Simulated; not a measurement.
**Deforming TiS2**

```xyz
3
Lattice="3.4120 0.0000 0.0000 -1.7060 2.9549 0.0000 0.0000 0.0000 5.6950" Properties=species:S:1:pos:R:3 pbc="T T T"
Ti    0.0000    0.0000    0.0000
S     0.0000    1.9699    1.4238
S     1.7060    0.9850    4.2713
```

Atoms are numbered in the order listed.

The geometry is COD entry 1537865, unchecked; take it as a test cell. It is an old determination, and later ones may differ.

These are results of DFT, LDA, all-electron PAW with datasets made for the crystal, scalar-relativistic, not measurements.

Settings: a Γ-centred 12×12×7 k mesh, Fermi–Dirac smearing of 0.05 eV, cutoff 300 eV (chosen by the program for this cell), no spin polarisation.

The unchanged cell is at -6.26 GPa.

In a metal, stresses and small energies carry noise from the k mesh.

x, y and z are the Cartesian axes of the cell as listed; fractional coordinates follow a strain, and an engineering shear is twice the off-diagonal strain component.

(1) One change gave: energy change +4 meV/atom; stress change (xx, yy, zz, yz, xz, xy) -0.28, 0.42, 0.07, 1.49, 1.12, 0.79 GPa, compression positive; change of the force on S2 (0.120, 0.164, 0.009) eV/Å. Which change was it?
A. equal xy, yz and zx engineering shear strains of -1 %
B. equal xy, yz and zx engineering shear strains of +2 %
C. equal xy, yz and zx engineering shear strains of +1 %
D. equal xy, yz and zx engineering shear strains of -2 %

## Answers

(1) D. For equal xy, yz and zx engineering shear strains of -1 %: energy change under 1 meV/atom; stress change (xx, yy, zz, yz, xz, xy) -0.15, 0.18, 0.02, 0.74, 0.57, 0.40 GPa, compression positive; change of the force on S2 (0.061, 0.081, 0.002) eV/Å. For equal xy, yz and zx engineering shear strains of +1 %: energy change under 1 meV/atom; stress change (xx, yy, zz, yz, xz, xy) 0.17, -0.14, 0.02, -0.73, -0.58, -0.40 GPa, compression positive; change of the force on S2 (-0.062, -0.080, 0.002) eV/Å. For equal xy, yz and zx engineering shear strains of +2 %: energy change +4 meV/atom; stress change (xx, yy, zz, yz, xz, xy) 0.36, -0.22, 0.07, -1.45, -1.18, -0.79 GPa, compression positive; change of the force on S2 (-0.126, -0.157, 0.009) eV/Å.

Time and hardware: 5 timed runs behind this (inputs of 3 atoms) took 43 to 66 s of wall time each (median 60 s), on one thread of Arm Neoverse V1 or Intel Xeon Platinum 8488C (Sapphire Rapids). Launch command: `dft run input.yaml --threads 1 --pin off --max-ram 4096MiB --backend cpu --events-out ev --progress --plain --runs-dir out`. The hosts were shared, and the program was a development build.
